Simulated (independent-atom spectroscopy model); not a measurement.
Electron backscattering and penetration of YBi₂ClO₄

Material: YBi₂ClO₄, density 7.648 g/cm³ (from a cell in the Crystallography Open Database). Monte Carlo simulation with 6000 electron tracks, free-atom Dirac elastic cross sections and the Joy-Luo stopping power; no straggling, secondaries or channelling.

Input settings:

```yaml
task: "sem"
elements: ["Y", "Bi", "Cl", "O"]
counts: [1, 2, 1, 4]
density: 7.648   # g/cm^3
beam_energy: [7, 20, 25]   # keV
tilt: 0   # deg
```

Beam tilt 0° from the normal.

| beam (keV) | backscatter coefficient | mean exit energy / beam energy | depth holding 99 % of tracks (nm) | median deposition depth (nm) | radius holding 90 % of exits (nm) |
| --- | --- | --- | --- | --- | --- |
| 7 | 0.39 | 0.74 | 250 | 76 | 120 |
| 20 | 0.43 | 0.75 | 1200 | 370 | 650 |
| 25 | 0.43 | 0.74 | 1800 | 530 | 980 |

Run: 1.3 s of CPU time on 1 thread of Intel(R) Xeon(R) Processor @ 2.60GHz (shared host), peak memory 0.87 GiB.
